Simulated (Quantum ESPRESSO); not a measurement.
LaP under changes of volume

One of the cells (27.339 Å³/atom); the others are scaled copies at fixed shape and fractional positions:

```
La P
1.0
     0.00000    3.01250    3.01250
     3.01250    0.00000    3.01250
     3.01250    3.01250    0.00000
La P
1 1
Direct
  0.00000 0.00000 0.00000
  0.50000 0.50000 0.50000
```

* Program: Quantum ESPRESSO 7.5
* Functional: r2SCAN
* Potentials or basis: SG15 PBE 1.2
* Cutoff: 952 eV
* Density cutoff: 3810 eV
* k mesh: 6 × 6 × 6
* Occupations: fermi-dirac, width 0.05 eV
* Spin: no spin polarisation

| volume (Å³/atom) | energy over the lowest point (meV/atom) | pressure (GPa) |
| --- | --- | --- |
| 25.699 | ? | ? |
| 26.245 | 26.51 | 5.3 |
| 26.792 | 11.60 | 3.4 |
| 27.339 | 2.97 | 1.7 |
| 27.886 | 0.00 | 0.1 |
| 28.432 | 2.14 | -1.3 |
| 28.979 | 8.90 | -2.6 |

**Question.** What does the run at 25.699 Å³/atom give?

**Answer.** Energy over the lowest point 48.37 meV/atom; pressure 7.5 GPa.

Worked out: A Birch-Murnaghan fit of order 3 (a polynomial in V^(-2/3)) to the other rows has its minimum at 27.92 Å³/atom with B0 = V·E''(V) = 76 GPa and B' = 4.2. It gives 48.33 meV/atom at 25.699 Å³/atom, against the run's 48.37, and -dE/dV = 7.5 GPa, against 7.5.

Energies are extrapolated to zero smearing.

Caveats: the potentials were made for another functional, which shifts forces and pressure.

Timing: 7 timed runs behind this (r2SCAN single point; inputs of 2 atoms) needed 2.5 to 2.9 min of wall time each (median 2.8 min), on 4 MPI ranks of AMD EPYC 7R43 (Zen 3). Launch command: `OMP_NUM_THREADS=1 mpirun -n 4 pw.x -nk 4 -in pw.in > pw.out`. The hosts were shared with other jobs.
